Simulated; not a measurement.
Input and command of a calculation (plane waves; scalar-relativistic PAW potentials unless the input names others):

```yaml
crystal:
  lattice:
    - [2.0063103253, 1.1583438064, 5.261839987]
    - [-2.0063103253, 1.1583438064, 5.261839987]
    - [0.0, -2.3166876128, 5.261839987]
  atoms:
    - { symbol: Ca, position: [0.0, 0.0, 0.0] }
    - { symbol: Ge, position: [0.7978241168, 0.7978241168, 0.7978241168] }
    - { symbol: Ge, position: [0.2021758832, 0.2021758832, 0.2021758832] }
basis:
  ecutwfc: 420
kpoints:
  mp_grid: { grid: [12, 12, 12] }
hamiltonian:
  xc: pbe
scf:
  occupations: { method: gaussian, width: 0.1 }
  lower_state_search: light
output:
  forces: true
  eigenvalues: true
  stress: true
```

```bash
dft run input.yaml --threads 1 --pin off --max-ram 2560MiB --backend cpu --events-out ev --progress --plain --runs-dir out
```

Abridged log:
```
Basis set: ecut = 420 eV, 1451 PW (Γ), FFT grids on a1−a3, a2−a3, a3, exchange–correlation on 54×54×80 points (8 copies of the dense FFT grid, shifted against one another)
Bands: 23, of which v1, the nominal top of the filled ones, is band 19 counted from 1 (18 counted from 0)
Symmetry: 12 space group operations
k-points: 189 of 1728
SCF iter   1: F=—  HF=-10408.301511 eV  |F-HF|=—  |Δ(HF+E_count)|=         —  Δρ=1.33e-3  dr2=2.43e-3  ethr=1.77e-3  ⟨swp⟩=6.8  Hψ=21094  notcnv=0
SCF iter   2: F=—  HF=-10408.301827 eV  |F-HF|=—  |Δ(HF+E_count)|=   3.17e-4  Δρ=8.61e-4  dr2=8.29e-4  ethr=6.39e-6  ⟨swp⟩=2.0  Hψ=6681  notcnv=0
SCF iter   3: F=—  HF=-10408.301950 eV  |F-HF|=—  |Δ(HF+E_count)|=   1.22e-4  Δρ=3.02e-4  dr2=2.35e-4  ethr=2.18e-6  ⟨swp⟩=2.9  Hψ=7932  notcnv=0
SCF iter   4: F=—  HF=-10408.301927 eV  |F-HF|=—  |Δ(HF+E_count)|=   2.22e-5  Δρ=1.58e-4  dr2=6.60e-5  ethr=6.17e-7  ⟨swp⟩=3.0  Hψ=7781  notcnv=0
SCF iter   5: F=—  HF=-10408.301959 eV  |F-HF|=—  |Δ(HF+E_count)|=   3.12e-5  Δρ=1.11e-4  dr2=2.72e-5  ethr=1.74e-7  ⟨swp⟩=2.8  Hψ=7763  notcnv=0
SCF iter   6: F=—  HF=-10408.301955 eV  |F-HF|=—  |Δ(HF+E_count)|=   4.06e-6  Δρ=2.80e-5  dr2=2.09e-6  ethr=7.17e-8  ⟨swp⟩=2.1  Hψ=5406  notcnv=0
SCF iter   7: F=—  HF=-10408.301954 eV  |F-HF|=—  |Δ(HF+E_count)|=   4.48e-7  Δρ=1.02e-5  dr2=3.07e-7  ethr=5.50e-9  ⟨swp⟩=2.0  Hψ=5048  notcnv=0
SCF iter   8: F=-10408.301954 eV  HF=-10408.301954 eV  |F-HF|=3.92e-9  |Δ(HF+E_count)|=   7.06e-8  Δρ=3.17e-6  dr2=1.89e-8  ethr=2.63e-10  ⟨swp⟩=5.1  Hψ=16682  notcnv=0
SCF 1 converged in 8 iterations: F = -10408.301954 eV  dr2 = 1.89e-8
SCF converged after 8 iterations
Free energy (F): -10408.301954 eV
Harris-Foulkes:  -10408.301954 eV  (|F-HF|=3.92e-9)
Internal energy: -10408.298951 eV  (E = F + TS)
E sigma→0 (E₀):  -10408.300453 eV
Entropy (-TS):   -0.003003 eV (-1.001 meV/atom)
Fermi energy:    8.530351 eV
--- Forces (eV/Å), atoms counted from 1 ---
  atom   1  Ca     0.00000000     0.00000000     0.00000000
  atom   2  Ge     0.00000000     0.00000000    -0.00090435
  atom   3  Ge     0.00000000     0.00000000     0.00090435
--- Stress (GPa, compression-positive) ---
       -0.004809       0.000000       0.000000
        0.000000      -0.004809       0.000000
        0.000000       0.000000      -0.005219
  P = ⅓ Tr σ = -0.0049 GPa (-0.049 kbar)
```

Apart from outputs and empty bands, the input differs from a reference run on usual settings in scf.lower_state_search: not typed → "light". The reference, at the same geometry, gave pressure 0.00 GPa, largest force 0.001 eV/Å, no gap on the mesh. This run converged in 8 SCF iterations with an energy at zero smearing within 0.01 meV/atom of the reference's, pressure 0.00 GPa, largest force 0.001 eV/Å, no gap on the mesh.

It took 16 s on 1 thread of Arm Neoverse V1 (shared host), peak memory 0.5 GiB.